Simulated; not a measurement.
**Tetragonal deformation path in CsBr**

Method: DFT r2SCAN, scalar-relativistic, plane waves, PAW. Cutoff 500 eV, Γ-centred 6×6×6 k-points, Gaussian smearing of 0.05 eV. No spin polarisation. Energies are free energies at this smearing, counted from the undisturbed cell; pressure is positive in compression.

The starting cell (as given, not relaxed at this level; it stands at 0.4 GPa):

```
CELL_PARAMETERS angstrom
4.28600 0.00000 0.00000
0.00000 4.28600 0.00000
0.00000 0.00000 4.28600
ATOMIC_POSITIONS crystal
Cs 0.00000 0.00000 0.00000
Br 0.50000 0.50000 0.50000
```

At fixed volume and fractional coordinates, lengths along (0.000, 0.000, 1.000) are scaled against those across it; ρ is that ratio over its starting value.

```csv
ρ,ΔE (meV/atom)
0.707,314.4
0.780,140.2
0.850,54.6
1.000,0.0
1.200,64.3
1.300,139.0
1.414,257.0
```

(1) Predict the pressure (GPa) at each point.

## Answers

(1)
```tsv
ρ	pressure (GPa)
0.707	1.6
0.780	0.7
0.850	0.5
1.000	0.4
1.200	0.3
1.300	0.2
1.414	0.2
```

Cost: 7 runs of about 1.3 core-minutes in all, on Arm Neoverse N1 (shared hosts).